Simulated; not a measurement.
The system is RbVF3.

```
Rb V F
1.0
     4.18200    0.00000    0.00000
     0.00000    4.18200    0.00000
     0.00000    0.00000    4.18200
Rb V F
1 1 3
Direct
  0.00000 0.00000 0.00000
  0.50000 0.50000 0.50000
  0.50000 0.00000 0.50000
  0.00000 0.50000 0.50000
  0.50000 0.50000 0.00000
```

Base run:

```yaml
Program: an electronic-structure code
Functional: PBE
Potentials_or_basis: built-in PAW
Cutoff: "420 eV (not typed: the program's choice for these potentials)"
k_mesh: 6 × 6 × 6
Occupations: fermi-dirac, width 0.05 eV
Spin: collinear spin, ferromagnetic start
Starting_moments: "[0.0, 2.5, 0.0, 0.0, 0.0] μB"
Fixed_moment: 2.5 μB
```

Its results: pressure 1.5 GPa; site moments Rb +0.00; V +1.88; F +0.03 μB.

**Question.** The run is repeated on the same cell with these changes: fixed moment from 2.5 μB to 4 μB; moments at the start from [0.0, 2.5, 0.0, 0.0, 0.0] to [0.0, 4.0, 0.0, 0.0, 0.0]. What comes out?

**Answer.** Pressure 10.2 GPa; site moments Rb +0.02; V +2.44; F +0.20 μB.

Caveats: the total moment is fixed, so each spin has its own Fermi level; the thresholds are loose for stress.

Of two timed runs behind this (PBE single point; inputs of 5 atoms), the shorter took 3.5 s of wall time and the longer 3.9 s, on 2 threads of AMD EPYC 7R43 (Zen 3). The hosts were shared, and the program was a development build.
